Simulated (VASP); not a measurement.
## TaS: equation of state with PBE

The system is TaS.

```
CELL_PARAMETERS angstrom
3.28089 0.00000 0.00000
-1.64044 2.84133 0.00000
0.00000 0.00000 3.33271
ATOMIC_POSITIONS crystal
Ta 0.66667 0.33333 0.00000
S 0.00000 0.00000 0.50000
```

The cell comes from a database or a generator and needn't be the stable form of this composition.

```yaml
Program: VASP 6.6.1
Task: equation of state
Functional: PBE
Potentials_or_basis: VASP PAW PBE potentials, release 64 (Ta_pv, S)
Cutoff: 520 eV
k_mesh: 9 × 9 × 8
Occupations: fermi-dirac, width 0.05 eV
Spin: no spin polarisation
```

```
Equilibrium volume                        : 15.53 Å³/atom
Bulk modulus at fixed shape and positions : 198 GPa
Pressure derivative of the bulk modulus   : 4.6
```

Energy against volume, from the lowest point:
```
volume (Å³/atom)  energy (meV/atom)
          14.602              38.06
          14.913              16.13
          15.223               3.78
          15.534               0.00
          15.845               3.87
          16.155              14.61
          16.466              31.48
```

All runs of the series together: 4.2 min on 1 thread of AMD EPYC 7R13 Processor (Zen 3) (shared host).

Caveat: the cell was scaled at fixed shape and fractional positions, which overstates the stiffness of a crystal with free parameters, most of all of layers and chains. The run has no spin-orbit coupling, so splittings on Ta are missing.
